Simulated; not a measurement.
## K₄Br₂O, a database entry at a rescaled volume

```yaml
crystal:
  lattice:
    - [-2.58682, 2.58682, 8.30950]
    - [2.58682, -2.58682, 8.30950]
    - [2.58682, 2.58682, -8.30950]
  atoms:
    - { symbol: K, position: [0.50000, 0.00000, 0.50000] }
    - { symbol: K, position: [0.00000, 0.50000, 0.50000] }
    - { symbol: K, position: [0.15530, 0.15530, 0.00000] }
    - { symbol: K, position: [0.84470, 0.84470, 0.00000] }
    - { symbol: O, position: [0.00000, 0.00000, 0.00000] }
    - { symbol: Br, position: [0.35390, 0.35390, 0.00000] }
    - { symbol: Br, position: [0.64610, 0.64610, 0.00000] }
```

Level: r2SCAN, no spin polarisation; 500 eV; 7×7×7 Γ-centred mesh; fermi-dirac occupations (width 0.035 eV); the program, fixed geometry.

**Question.** Is the cell too large or too small?

**Answer.** The pressure is -0.4 GPa (compression positive), so with the atoms held at these fractions the cell is close to zero pressure.

**Question.** Which element gives electrons and which takes them?

**Answer.** Bader charges in e: K +0.80 to +0.83, Br -0.86, O -1.52. In the mean K gives up most and O takes most.

**Question.** Is there a gap, and of what kind?

**Answer.** The gap is 1.39 eV, direct at the points sampled.

**Question.** What is the character of the valence top and the conduction bottom?

**Answer.** Within 0.7 eV of the edges, the states project mainly on O p (90 %) below the gap and on K s (76 %) and Br s (12 %) above it.

**Question.** Describe some of the short contacts.

**Answer.** K–O at 2.58 Å: least valence density 0.18 e/Å³ and ELF 0.06 there, a closed-shell (ionic or weak) contact. Br–K at 3.30 Å: least valence density 0.07 e/Å³ and ELF 0.03 there, a closed-shell (ionic or weak) contact. Both are smooth PAW fields, read partly inside the augmentation spheres.

Origin: a database entry at a rescaled volume.

The run behind this (7 atoms in its input) took 2.5 min on one thread (processor not recorded). The program was a development build.
